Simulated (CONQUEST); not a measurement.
The system is HfCo.

```
CELL_PARAMETERS angstrom
3.16400 0.00000 0.00000
0.00000 3.16400 0.00000
0.00000 0.00000 3.16400
ATOMIC_POSITIONS crystal
Hf 0.50000 0.50000 0.50000
Co 0.00000 0.00000 0.00000
```

| Quantity | Value |
| --- | --- |
| Program | CONQUEST 1.3 |
| Task | single point |
| Functional | PBE |
| Potentials or basis | PseudoDojo NC PBE, DZP, grid cutoff 150 Ha |
| k mesh | 7 × 7 × 7 |
| Occupations | fermi-dirac, width 0.05 eV |
| Spin | collinear spin, ferromagnetic start |
| Starting moments | [0.0, 2.0] μB |

On this cell: pressure 2.4 GPa; largest force zero by symmetry; net moment 0.82 μB per cell; site moments Hf -0.15; Co +0.97 μB; band gap on the k mesh none (metal or under the smearing width).

The same run follows on a disturbed copy (atoms moved at random, drawn with an rms of 0.05 Å):

```xyz
2
Lattice="3.1640 0.0000 0.0000 0.0000 3.1640 0.0000 0.0000 0.0000 3.1640" Properties=species:S:1:pos:R:3 pbc="T T T"
Hf    1.5969    1.5681    1.5751
Co    0.0277    0.0186    0.0005
```

Q: What does the disturbed cell give?

A: The energy (extrapolated to zero smearing) moves by +2.1 meV/atom; pressure 2.0 GPa; largest force 0.215 eV/Å; net moment 0.82 μB per cell; site moments Hf -0.15; Co +0.97 μB; band gap on the k mesh none (metal or under the smearing width).

Forces on the atoms (eV/Å):
```
Hf   0.075  0.181  0.042
Co  -0.081 -0.195 -0.043
```

Stress tensor (GPa, compression positive):
```
1.74 0.05 0.01
0.05 1.98 0.00
0.01 0.00 2.41
```

The forces don't sum to zero, so they hold noise of the program's grid.

Caveats: the basis of atomic orbitals isn't converged, which shifts pressures, moduli and gaps.

Time and hardware: of two timed runs behind this (PBE single point), the shorter took 3.2 min of wall time and the longer 3.4 min, on one thread of Intel Xeon Platinum 8488C (Sapphire Rapids). Launch command: `Conquest`. The hosts were shared with other jobs.
